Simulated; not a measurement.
InTe:

```
CELL_PARAMETERS angstrom
0.00000 3.08000 3.08000
3.08000 0.00000 3.08000
3.08000 3.08000 0.00000
ATOMIC_POSITIONS crystal
Te 0.50000 0.50000 0.50000
In 0.00000 0.00000 0.00000
```

```yaml
Program: an electronic-structure code
Task: relaxation of cell and atoms
Functional: PBEsol
Dispersion: D3(BJ)
Potentials_or_basis: all-electron LAPW, scalar-relativistic
Basis_error_allowed: 0.001 eV/atom
k_mesh: 8 × 8 × 8
Occupations: methfessel-paxton, width 0.025 eV
Spin: collinear spin, ferromagnetic start
Starting_moments: "[0.5, 0.0] μB"
```

At the start: volume 29.22 Å³/atom.

Q: Where does the relaxation end?

A: Over 5 steps the energy falls by 8.0 meV/atom and the volume is 28.03 Å³/atom (-4.1 %); space group Fm-3m (No. 225, to 0.05 Å); moment 0.05 μB per cell.

The path:
```csv
step,energy change (eV),largest force (eV/Å),volume (Å³)
1,0.0000,0.0000,58.44
2,-0.0132,0.0000,55.14
3,-0.0159,0.0000,56.17
4,-0.0159,0.0000,56.07
5,-0.0159,0.0000,56.07
```

Final structure:
```
Te In
1.0
     0.00000    3.03781    3.03781
     3.03781    0.00000    3.03781
     3.03781    3.03781    0.00000
Te In
1 1
Direct
  0.50000 0.50000 0.50000
  0.00000 0.00000 0.00000
```

Time and hardware: the PBEsol+D3(BJ) cell relaxation behind this (2 atoms in its input) needed 93 s on one thread of AMD EPYC 7R43 (Zen 3), with a peak memory of 0.54 GiB. Command: `dft run input.yaml --threads 1 --pin off --max-ram 2560MiB --backend cpu --events-out ev --progress --plain --runs-dir out`. The host was shared, and the program was a development build.
